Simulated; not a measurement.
Runs of the program on Fe. The structure is cubic, space group Im-3m (No. 229). Conventional cell: a = 2.886 Å, b = 2.886 Å, c = 2.886 Å, α = 90.00°, β = 90.00°, γ = 90.00°. Fe (site symmetry m-3m) is surrounded by 8 Fe at 2.50 Å.

```csv
level,pressure (GPa),moment (μB)
PBEsol,-18.1,(a)
r2SCAN,-4.0,2.65
PBE,(c),2.24
LDA,-26.1,(b)
```

Alike in all rows: task band structure; potentials or basis all-electron LAPW, scalar-relativistic; spin collinear, ferromagnetic start; cell as given; k mesh 13 × 13 × 13; cutoff (eV) 303; smearing fermi-dirac 0.05 eV; basis error allowed 0.001 eV/atom.

Q: Estimate the missing entries.

A: (a) 2.25; (b) 2.20; (c) -9.8.

Time and hardware: 4 timed runs behind this needed 8.6 to 14 s of wall time each, on 2 threads of AMD EPYC 7R13 (Zen 3). The hosts were shared, and the program was a development build.
